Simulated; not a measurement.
## CdS (Greenockite): the effect of functional

CdS (Greenockite):

```xyz
4
Lattice="4.0653 0.0000 0.0000 -2.0326 3.5206 0.0000 0.0000 0.0000 6.5995" Properties=species:S:1:pos:R:3 pbc="T T T"
Cd    2.0326    1.1735    3.2997
Cd    0.0000    2.3471    0.0000
S     2.0326    1.1735    5.7745
S     0.0000    2.3471    2.4748
```

The cell isn't the ideal one: volume scaled by 0.94.

Alike in all runs:

* Program: an electronic-structure code
* Task: single point
* Potentials or basis: all-electron LAPW, scalar-relativistic
* Cutoff: 238 eV (chosen from the basis error)
* Basis error allowed: 0.002 eV/atom
* k mesh: 7 × 7 × 4
* Occupations: fermi-dirac, width 0.05 eV
* Spin: no spin polarisation

One run gave: gap on the mesh 1.19 eV; pressure 3.1 GPa; largest force 0.08 eV/Å. Which functional did it use?
A. LDA
B. PBEsol
C. r2SCAN

B.

| functional | gap on the mesh (eV) | pressure (GPa) | largest force (eV/Å) |
| --- | --- | --- | --- |
| LDA | 1.05 | 0.7 | 0.07 |
| PBEsol | 1.19 | 3.1 | 0.08 |
| r2SCAN | 1.81 | 5.2 | 0.08 |

Time and hardware: 3 timed runs behind this (inputs of 4 atoms) took 17 to 22 s of wall time each, on 2 threads of Arm Neoverse V1 or Arm Neoverse V2. The hosts were shared, so the times are rough. The program was a development build.
